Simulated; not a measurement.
CoN (space group F-43m) relaxed with several functionals (plane waves to 420 eV, scalar-relativistic PAW, no spin-orbit coupling, symmetry kept). The database cell has 9.39 Å³/atom; its temperature or method isn't stated, so the comparison with it is no error of the functional. No moments.

| functional | conventional cell | V (Å³/atom) | against the database cell (%) | gap on mesh (eV) | largest moment (μB) |
| --- | --- | --- | --- | --- | --- |
| PBE | a = 4.248 Å, b = 4.248 Å, c = 4.248 Å, α = 90.00°, β = 90.00°, γ = 90.00° | 9.58 | 2.0 | 0.00 | 0.00 |
| PBEsol | a = 4.197 Å, b = 4.197 Å, c = 4.197 Å, α = 90.00°, β = 90.00°, γ = 90.00° | 9.24 | -1.6 | 0.00 | 0.00 |
| PBE+D3(BJ) | a = 4.223 Å, b = 4.223 Å, c = 4.223 Å, α = 90.00°, β = 90.00°, γ = 90.00° | 9.42 | 0.2 | 0.00 | 0.00 |

Spin polarisation was left out, and a magnetic state may lie lower. An atom lies near a switch of its D3 coefficient C6 between reference coordination numbers, so the dispersion energy changes steeply there and can make or shift the minimum.

Wall times with 2 atoms in the input, where recorded: PBE cell relaxation, 45 s; PBEsol cell relaxation, 46 s; PBE+D3(BJ) cell relaxation, 50 s. They ran on one thread of Arm Neoverse V1. The times give a sense of scale, and aren't a controlled comparison. The hosts were shared, and the program was a development build.
